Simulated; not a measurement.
A plane-wave DFT run (scalar-relativistic PAW potentials unless the input names others): input and command.

```yaml
crystal:
  lattice:
    - [5.6814474478, 0.0, 0.0]
    - [0.0, 6.1135244666, 0.0]
    - [0.0, 0.0, 2.8685329364]
  atoms:
    - { symbol: ge, position: [0.1661763127, 0.6282580912, 0.0] }
    - { symbol: Ge, position: [0.8338236873, 0.3717419088, 0.0] }
    - { symbol: Ge, position: [0.3338236873, 0.1282580912, 0.5] }
    - { symbol: Ge, position: [0.6661763127, 0.8717419088, 0.5] }
    - { symbol: Pt, position: [0.0, 0.0, 0.0] }
    - { symbol: Pt, position: [0.5, 0.5, 0.5] }
basis:
  ecutwfc: 420
kpoints:
  mp_grid: { grid: [6, 6, 12] }
hamiltonian:
  xc: pbe
scf:
  occupations: { method: gaussian, width: 0.1 }
  max_iter: 80
output:
  forces: true
  eigenvalues: true
  stress: true
relax:
  adjacent_minimum: "off"
  f_tol: 0.008
  max_steps: 50
  cell: { stress_tol: 0.08, p_target: 12.0 }
```

```bash
dft run input.yaml --threads 1 --pin off --max-ram 2560MiB --backend cpu --events-out ev --progress --plain --runs-dir out
```

Problem. What will the program do with this input?

Solution. The program refuses it, because of an unknown element (crystal.atoms[0].symbol: "Ge" → "ge"). With the sound run's settings it is accepted.

Abridged log:
```
Error: YAML parse error: error: line 7 column 17: `ge` is not an element symbol (H … Og, case-exact)
 --> <input>:7:17
  |
5 |     - [0.0, 0.0, 2.8685329364]
6 |   atoms:
7 |     - { symbol: ge, position: [0.1661763127, 0.6282580912, 0.0] }
  |                 ^ `ge` is not an element symbol (H … Og, case-exact)
8 |     - { symbol: Ge, position: [0.8338236873, 0.3717419088, 0.0] }
9 |     - { symbol: Ge, position: [0.3338236873, 0.1282580912, 0.5] }
  |
```